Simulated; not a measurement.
# LiHg: the cost of one run

Method: DFT LDA, with the methods named in each step.

## Step 1: The system as given

The structure is cubic, space group Pm-3m (No. 221). The conventional cell has a = 3.287 Å, b = 3.287 Å, c = 3.287 Å, α = 90.00°, β = 90.00°, γ = 90.00°. Around Li (site symmetry m-3m) lie 8 Hg at 2.85 Å. Hg (site symmetry m-3m) has 8 Li at 2.85 Å as nearest neighbours.

Coordinates:

```
Li Hg
1.0
     3.28700    0.00000    0.00000
     0.00000    3.28700    0.00000
     0.00000    0.00000    3.28700
Li Hg
1 1
Cartesian
  0.0000 0.0000 0.0000
  1.6435 1.6435 1.6435
```

Atoms are numbered in the order of the input: Li1, Hg2.

## Step 2: Cell and atoms relaxed, PAW

File input.yaml:

```yaml
crystal:
  lattice:
    - [3.287, 0.0, 0.0]
    - [0.0, 3.287, 0.0]
    - [0.0, 0.0, 3.287]
  atoms:
    - { symbol: Li, position: [0.0, 0.0, 0.0] }
    - { symbol: Hg, position: [0.5, 0.5, 0.5] }
kpoints:
  mp_grid: { grid: [13, 13, 13] }
scf:
  occupations: { method: fermi_dirac, width: 0.05 }
hamiltonian:
  xc: lda
  pseudopotentials: { kind: paw }
output:
  forces: true
  stress: true
relax:
  f_tol: 0.005
  max_steps: 50
  cell: {}
```

Started as:

```bash
$ dft run input.yaml --threads 1 --pin off --max-ram 2048MiB --backend cpu --events-out ev --progress --plain --runs-dir out
```

What time and memory should one allow on 1 thread of Arm Neoverse V2, shared host?

About 7.8 s, with a peak of 0.33 GiB.
